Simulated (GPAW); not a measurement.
Runs of GPAW 26.7.0 on SnAs. Symmetry: Fm-3m, No. 225, cubic system. The conventional cell has a = 5.681 Å, b = 5.681 Å, c = 5.681 Å, α = 90.00°, β = 90.00°, γ = 90.00°. Around Sn (site symmetry m-3m) lie 6 As at 2.84 Å. As (site symmetry m-3m) is surrounded by 6 Sn at 2.84 Å. 

| task | level | potentials or basis | spin | cell | k mesh | eigensolver | optimizer | fmax | max steps | target pressure | pressure (GPa) |
| --- | --- | --- | --- | --- | --- | --- | --- | --- | --- | --- | --- |
| relaxation of cell and atoms | BLYP | PAW data sets generated in the run's folder for this functional, pw | off | relaxed to 20 GPa | 8 × 8 × 8 | davidson | BFGS | 0.05 eV/Å | 100 | 20 GPa | 19.9 |
| band structure | PW91 | PAW data sets generated in the run's folder for this functional, pw | SOC, no magnetisation | as given | 7 × 7 × 7 | - | - | - | - | - | 4.7 |
| band structure | r2SCAN | GPAW PAW data sets (gpaw-data 1.2.1), pw | SOC, no magnetisation | as given | 6 × 6 × 6 | - | - | - | - | - | (a) |
| band structure | r2SCAN | GPAW PAW data sets (gpaw-data 1.2.1), pw | off | as given | 8 × 8 × 8 | - | - | - | - | - | 2.8 |

Alike in all rows: cutoff (eV) 600; smearing fermi-dirac 0.05 eV.

Q: Estimate the missing entries.

A: (a) 2.4.

Caveats: spin-orbit coupling was added after a scalar SCF, so levels and gaps hold it while energy, forces, pressure and moments don't (some runs); the PAW data sets were made with another functional, which shifts forces and pressure a little (some runs); the real-space grid changes only in steps as the cell moves (some runs).

Runs at the PBE level aren't shown here.

Wall time of the runs with 2 atoms in the input: PW91 band structure, 32 s on one thread of Arm Neoverse V2; BLYP cell relaxation, 63 s on one thread of Arm Neoverse V1; r2SCAN band structure (2 runs), 2.7 to 3.3 min each on one thread of Arm Neoverse V1. The times give a sense of scale, and aren't a controlled comparison. The hosts were shared, so the times are rough.
